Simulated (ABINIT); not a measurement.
Crystal: Mo2C.

```
Mo C
1.0
     3.05605    0.00000    0.00000
    -1.52802    2.64662    0.00000
     0.00000    0.00000    4.63896
Mo C
2 1
Direct
  0.66667 0.33333 0.75023
  0.33333 0.66667 0.24977
  0.00000 0.00000 0.50000
```

The cell comes from a database or a generator and needn't be the stable form of this composition.

| Item | Value |
| --- | --- |
| Program | ABINIT 10.8.3 (patched build) |
| Task | relaxation of cell and atoms |
| Functional | PBEsol |
| Potentials or basis | PseudoDojo NC SR PBEsol v0.4.1 standard |
| Cutoff | 1116 eV |
| k mesh | 7 × 7 × 4 |
| Occupations | fermi-dirac, width 0.05 eV |
| Spin | no spin polarisation |

At the start: pressure -5.1 GPa; volume 12.51 Å³/atom.

Problem. Where does the relaxation end?

Solution. Over 7 steps the energy falls by 3.7 meV/atom and the volume is 12.28 Å³/atom (-1.8 %); space group P-3m1 (No. 164, to 0.05 Å).

The path:
| step | energy change (eV) | largest force (eV/Å) | pressure (GPa) | volume (Å³) |
| --- | --- | --- | --- | --- |
| 1 | 0.0000 | 0.0435 | -5.12 | 37.52 |
| 2 | -0.0099 | 0.1376 | -0.25 | 36.94 |
| 3 | -0.0103 | 0.1133 | -0.02 | 36.89 |
| 4 | -0.0110 | 0.0055 | 0.14 | 36.82 |
| 5 | -0.0110 | 0.0031 | 0.03 | 36.83 |
| 6 | -0.0110 | 0.0046 | -0.03 | 36.83 |
| 7 | -0.0110 | 0.0020 | -0.02 | 36.83 |

Final structure:
```cif
data_structure
_symmetry_space_group_name_H-M 'P 1'
_symmetry_Int_Tables_number 1
_cell_length_a 3.0342
_cell_length_b 3.0342
_cell_length_c 4.6199
_cell_angle_alpha 90.000
_cell_angle_beta 90.000
_cell_angle_gamma 120.000
_cell_volume 36.83
loop_
_atom_site_label
_atom_site_type_symbol
_atom_site_fract_x
_atom_site_fract_y
_atom_site_fract_z
_atom_site_occupancy
Mo1 Mo 0.66667 0.33333 0.75163 1
Mo2 Mo 0.33333 0.66667 0.24837 1
C1 C 0.00000 0.00000 0.50000 1
```

The PBEsol cell relaxation behind this (3 atoms in its input) took 5.8 min of wall time on one thread of Arm Neoverse V2. The command was `abinit run.abi > log 2>&1`. The host was shared with other jobs.
